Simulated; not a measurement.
InTe:

```
Te In
1.0
     0.00000    3.08000    3.08000
     3.08000    0.00000    3.08000
     3.08000    3.08000    0.00000
Te In
1 1
Cartesian
  3.0800 3.0800 3.0800
  0.0000 0.0000 0.0000
```

```yaml
Program: an electronic-structure code
Task: relaxation of cell and atoms
Functional: BLYP
Dispersion: D4
Potentials_or_basis: all-electron LAPW, scalar-relativistic
Basis_error_allowed: 0.001 eV/atom
k_mesh: 8 × 8 × 8
Occupations: fermi-dirac, width 0.05 eV
Spin: no spin polarisation
```

At the start: volume 29.22 Å³/atom.

Q: How do energy, volume and symmetry change on relaxing?

A: Over 5 steps the energy falls by 12.4 meV/atom and the volume is 30.85 Å³/atom (+5.6 %); space group Fm-3m (No. 225, to 0.05 Å).

The path:
| step | energy change (eV) | largest force (eV/Å) | volume (Å³) |
| --- | --- | --- | --- |
| 1 | 0.0000 | 0.0000 | 58.44 |
| 2 | -0.0224 | 0.0000 | 62.79 |
| 3 | -0.0247 | 0.0000 | 61.82 |
| 4 | -0.0247 | 0.0000 | 61.71 |
| 5 | -0.0247 | 0.0000 | 61.71 |

Final structure:
```xyz
2
Lattice="0.0000 3.1364 3.1364 3.1364 0.0000 3.1364 3.1364 3.1364 0.0000" Properties=species:S:1:pos:R:3 pbc="T T T"
Te    3.1364    3.1364    3.1364
In    0.0000    0.0000    0.0000
```

Cost: the BLYP+D4 cell relaxation behind this (2 atoms in its input) needed 21 s of wall time on one thread of Arm Neoverse V2, with a peak memory of 0.33 GiB. The command was `dft run input.yaml --threads 1 --pin off --max-ram 3072MiB --backend cpu --events-out ev --progress --plain --runs-dir out`. The host was shared, so the time is rough. The program was a development build.
